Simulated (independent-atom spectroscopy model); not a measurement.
## Electron backscattering and penetration of Rb₃SiF₇

Material: Rb₃SiF₇, density 3.845 g/cm³ (from a DFT-relaxed cell). Simulated by single-scattering Monte Carlo in a thick homogeneous target (6000 tracks per energy, so values carry statistical noise): Dirac partial-wave elastic cross sections of free atoms and continuous slowing down by the Joy-Luo formula, without straggling or secondary electrons. Tracks are followed down to 3 % of the beam energy or 100 eV, whichever is larger.

Beam tilt 60° from the normal.

| beam (keV) | backscatter coefficient | mean exit energy / beam energy | depth holding 99 % of tracks (nm) | median deposition depth (nm) | radius holding 90 % of exits (nm) |
| --- | --- | --- | --- | --- | --- |
| 5 | 0.45 | 0.74 | 220 | 55 | 140 |
| 10 | 0.46 | 0.75 | 680 | 180 | 450 |
| 15 | 0.46 | 0.76 | 1300 | 360 | 890 |

Run: 0.57 s of CPU time on 1 thread of Intel(R) Xeon(R) Processor @ 2.60GHz (shared host), peak memory 0.87 GiB.
